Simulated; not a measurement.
# What is wrong with this input? (AlNi)

Someone meant to compute AlNi with r2SCAN, plane waves and PAW and wrote this input.

```yaml
crystal:
  lattice:
    - [1.938694, -1.95319015, 0.0]
    - [1.938694, 1.95319015, 0.0]
    - [0.0, 0.0, 3.0994300413]
  atoms:
    - { symbol: Al, position: [0.0, 0.0, 0.0] }
    - { symbol: Ni, position: [0.5, 0.5, 0.5] }
basis:
  ecutwfc: 500
kpoints:
  mp_grid: { grid: [16, 16, 14] }
hamiltonian:
  xc: r2scan
scf:
  occupations: { method: gaussian, width: 0.1 }
  max_iter: 2
  convergence: { accept_max_iter: true }
  initial_density: { chi_scale: 0, normalization: atom }
output:
  forces: true
  stress: true
  eigenvalues: true
```

Command:

```bash
dft run input.yaml --threads 1 --pin off --max-ram 2560MiB --backend cpu --events-out ev --progress --plain --runs-dir out
```

The program printed (HF is the Harris–Foulkes energy, dr2 the density residual in eV):

```text
Warning: output.stress: scf.convergence.accept_max_iter lets an SCF close with its threshold on dr2 unmet. What such a close leaves in the stress no threshold then bounds, and a free energy that looks settled does not show it. To mend it, remove scf.convergence.accept_max_iter
Pseudopotential: Al, paw, valence charge 3, recommended cutoff 500 eV (meta_gga)
Pseudopotential: Ni, paw, valence charge 18, recommended cutoff 500 eV (meta_gga)
Crystal: 2 atoms, lattice volume = 23.473 Å³
Basis set: ecut = 500 eV, 587 PW (Γ), exchange–correlation on 96×96×96 points (64 copies of the dense FFT grid, shifted against one another)
Bands: 15, of which v1, the nominal top of the filled ones, is band 11 counted from 1 (10 counted from 0)
Symmetry: 8 space group operations
Space group: Cmmm (ITA 65), of the structure as read, at distance tolerance 2.9e-5 Å
k-points: 584 of 3584
PAW frozen core: Al, regenerated for the run's functional (the file was generated under x = pbe(κ = 0.804, μ = 0.2195), c = pbe(β = 0.0667))
PAW frozen core: Ni, regenerated for the run's functional (the file was generated under x = pbe(κ = 0.804, μ = 0.2195), c = pbe(β = 0.0667))
Initial density: superposition of atomic densities
SCF iter   1: HF=-6387.467791 eV  Δρ=1.36e-1  dr2=3.73e0  dr2_τ=7.63e-2
SCF iter   2: F=-6385.647337 eV  HF=-6387.400826 eV  Δρ=1.12e-1  dr2=1.44e0  dr2_τ=1.79e-2
stopped at the declared iteration budget: scf.max_iter = 2 spent with dr2 = 1.4e0 eV against the standard gate 1.0e-7 eV (scf.convergence.accept_max_iter; the run is reported unconverged — every observable carries the unconverged density's error)
SCF 1 stopped at its iteration budget after 2 iterations (unconverged): F = -6385.647337 eV  dr2 = 1.44e0
SCF stopped at the declared iteration budget after 2 iterations (unconverged)
the last check of whether an eigenvalue changes by more than its tolerance under the output density was not made (not_closed_by_the_thresholds)
Free energy (F): -6385.647337 eV
E sigma→0 (E₀):  -6385.644878 eV
Entropy (-TS):   -0.004919 eV (-2.459 meV/atom)
Fermi energy:    14.685875 eV
--- Forces (eV/Å), atoms counted from 1 ---
  atom   1  Al     0.00000000    -0.00000000     0.00000000
  atom   2  Ni     0.00000000    -0.00000000     0.00000000
--- Stress (GPa, compression-positive) ---
       -0.703483      -0.000000      -0.000000
       -0.000000      -2.508295       0.000000
       -0.000000       0.000000      -7.075766
  P = ⅓ Tr σ = -3.4292 GPa (-34.292 kbar)
```

Question: Why did this happen?

Answer: The fault is an unconverged density accepted at the iteration limit. The numbers come from a density that isn't self-consistent. The cure is a higher limit and no acceptance.

Mended input, as a difference (which also takes the starting density of the reference run):

```diff
 scf:
-  max_iter: 2
-  convergence: { accept_max_iter: true }
-  initial_density: { chi_scale: 0, normalization: atom }
```

With the mended input the run converges and gives a pressure of 0.56 GPa, no gap.

Time of the mended run: 70 s on 1 thread of Intel(R) Xeon(R) Processor @ 2.50GHz (Skylake/Cascade Lake), with other jobs on the host, peak memory 0.57 GiB.